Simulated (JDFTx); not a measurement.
# HfPt (Pm-3m) in JDFTx: reference runs, part 2 of 2

JDFTx 1.7.0 (patched build). The steps go on from the part before.

**5. Equation of state, PBE, 16.18 Å³/atom (volume scaled by 0.96)**

The input, HfPt.in:

```
lattice \
    6.0213212783     0.0000000000     0.0000000000 \
    0.0000000000     6.0213212783     0.0000000000 \
    0.0000000000     0.0000000000     6.0213212783
coords-type Lattice
ion Pt     0.5000000000     0.5000000000     0.5000000000 1
ion Hf     0.0000000000     0.0000000000     0.0000000000 1

ion-species pseudo/Pt.upf
ion-species pseudo/Hf.upf
elec-cutoff 42 336
elec-ex-corr gga-PBE
kpoint-folding 8 8 8
elec-smearing Fermi 0.0018374661
elec-n-bands 22
electronic-SCF nIterations 100 energyDiffThreshold 1e-09
electronic-minimize nIterations 30 energyDiffThreshold 1e-7
forces-output-coords Cartesian

dump-name run.$VAR
dump End Ecomponents EigStats BandEigs Kpoints Forces Stress
```

Command:

```console
> jdftx -c 1 -i HfPt.in -o HfPt.out
```

It took 54 s on 1 thread of Intel Xeon 6975P-C (Granite Rapids), shared host; peak memory 0.19 GiB.

The run converged. Its results:

- Free energy: -4661.6573 eV
- Pressure: 32.8 GPa
- Band gap on the k mesh: none (metal or under the smearing width)

**6. Equation of state, PBE, 16.51 Å³/atom (volume scaled by 0.98)**

HfPt.in, as its differences from that of step 5:

```diff
@@ -1,5 +1,5 @@
 lattice \
-    6.0213212783     0.0000000000     0.0000000000 \
-    0.0000000000     6.0213212783     0.0000000000 \
-    0.0000000000     0.0000000000     6.0213212783
+    6.0628489444     0.0000000000     0.0000000000 \
+    0.0000000000     6.0628489444     0.0000000000 \
+    0.0000000000     0.0000000000     6.0628489444
 coords-type Lattice
```

Potentials or basis: PseudoDojo-SR-PBE-0.5-standard.

Command:

```console
> jdftx -c 1 -i HfPt.in -o HfPt.out
```

It took 55 s on 1 thread of Intel Xeon 6975P-C (Granite Rapids), shared host; peak memory 0.19 GiB.

It converged, with:

```yaml
Free_energy: -4661.7823 eV
Pressure: 26.7 GPa
Band_gap_on_the_k_mesh: none (metal or under the smearing width)
```

**7. Equation of state, PBE, 16.85 Å³/atom**

HfPt.in, as its differences from that of step 6:

```diff
@@ -1,5 +1,5 @@
 lattice \
-    6.0628489444     0.0000000000     0.0000000000 \
-    0.0000000000     6.0628489444     0.0000000000 \
-    0.0000000000     0.0000000000     6.0628489444
+    6.1038153825     0.0000000000     0.0000000000 \
+    0.0000000000     6.1038153825     0.0000000000 \
+    0.0000000000     0.0000000000     6.1038153825
 coords-type Lattice
```

Command:

```console
> jdftx -c 1 -i HfPt.in -o HfPt.out
```

Wall time 56 s (1 thread of Intel Xeon 6975P-C (Granite Rapids), shared host); peak memory 0.19 GiB.

The run converged. Its results:

| Quantity | Value |
| --- | --- |
| Free energy | -4661.8827 eV |
| Pressure | 21.1 GPa |
| Band gap on the k mesh | none (metal or under the smearing width) |

**8. Equation of state, PBE, 17.19 Å³/atom (volume scaled by 1.02)**

HfPt.in, as its differences from that of step 7:

```diff
@@ -1,5 +1,5 @@
 lattice \
-    6.1038153825     0.0000000000     0.0000000000 \
-    0.0000000000     6.1038153825     0.0000000000 \
-    0.0000000000     0.0000000000     6.1038153825
+    6.1442391791     0.0000000000     0.0000000000 \
+    0.0000000000     6.1442391791     0.0000000000 \
+    0.0000000000     0.0000000000     6.1442391791
 coords-type Lattice
```

Command:

```console
> jdftx -c 1 -i HfPt.in -o HfPt.out
```

It took 57 s on 1 thread of Intel Xeon 6975P-C (Granite Rapids), shared host; peak memory 0.19 GiB.

Results (log left out):

```
Free energy            : -4661.9608 eV
Pressure               : 16.0 GPa
Band gap on the k mesh : none (metal or under the smearing width)
```

**9. Equation of state, PBE, 17.52 Å³/atom (volume scaled by 1.04)**

HfPt.in, as its differences from that of step 8:

```diff
@@ -1,5 +1,5 @@
 lattice \
-    6.1442391791     0.0000000000     0.0000000000 \
-    0.0000000000     6.1442391791     0.0000000000 \
-    0.0000000000     0.0000000000     6.1442391791
+    6.1841379539     0.0000000000     0.0000000000 \
+    0.0000000000     6.1841379539     0.0000000000 \
+    0.0000000000     0.0000000000     6.1841379539
 coords-type Lattice
```

Potentials or basis: PseudoDojo-SR-PBE-0.5-standard.

Command:

```console
> jdftx -c 1 -i HfPt.in -o HfPt.out
```

It took 66 s on 1 thread of Intel Xeon 6975P-C (Granite Rapids), shared host; peak memory 0.2 GiB.

Results (log left out):

| Quantity | Value |
| --- | --- |
| Free energy | -4662.0185 eV |
| Pressure | 11.4 GPa |
| Band gap on the k mesh | none (metal or under the smearing width) |

**10. Equation of state, PBE, 17.86 Å³/atom (volume scaled by 1.06)**

HfPt.in, as its differences from that of step 9:

```diff
@@ -1,5 +1,5 @@
 lattice \
-    6.1841379539     0.0000000000     0.0000000000 \
-    0.0000000000     6.1841379539     0.0000000000 \
-    0.0000000000     0.0000000000     6.1841379539
+    6.2235284297     0.0000000000     0.0000000000 \
+    0.0000000000     6.2235284297     0.0000000000 \
+    0.0000000000     0.0000000000     6.2235284297
 coords-type Lattice
```

Command:

```console
> jdftx -c 1 -i HfPt.in -o HfPt.out
```

It took 61 s on 1 thread of Intel Xeon 6975P-C (Granite Rapids), shared host; peak memory 0.2 GiB.

The run converged. Its results:

| Item | Value |
| --- | --- |
| Free energy | -4662.0576 eV |
| Pressure | 7.2 GPa |
| Band gap on the k mesh | none (metal or under the smearing width) |

**11. Equation of state, PBE**

Potentials or basis: PseudoDojo-SR-PBE-0.5-standard.

No new run: the results of the series are fitted here.

Results:

```yaml
Equilibrium_volume: "18.52 Å³/atom (rough: see the caveat)"
Bulk_modulus: 184 GPa (rough)
```

Energy against volume, from the lowest point:
| volume (Å³/atom) | energy (meV/atom) |
| --- | --- |
| 15.838 | 276.18 |
| 16.175 | 200.16 |
| 16.512 | 137.68 |
| 16.849 | 87.47 |
| 17.186 | 48.44 |
| 17.523 | 19.58 |
| 17.860 | 0.00 |

Caveat: the minimum lies near or beyond the end of the volumes run. Spin-orbit coupling is left out, which matters for the levels of Hf, Pt.

**12. Summary**

```csv
task,cell,further solve for the empty bands,gap on the mesh (eV),pressure (GPa)
single point,as given,yes,none,21.1
single point,"atoms moved at random, drawn with an rms of 0.05 Å",yes,none,22.0
equation of state,as given,-,-,-
```

Alike in all rows: level PBE; potentials or basis PseudoDojo-SR-PBE-0.5-standard; no spin polarisation; k mesh 8 × 8 × 8; cutoff (eV) 1143; smearing fermi-dirac 0.05 eV.

Caveats: so large a pressure means that the cell lies far from this level's equilibrium, or that cutoff or potentials fall short (some runs); the minimum lies near or beyond the end of the volumes run (some runs).

Total energies depend on the potentials used, so only differences within one code and one set of settings carry meaning.
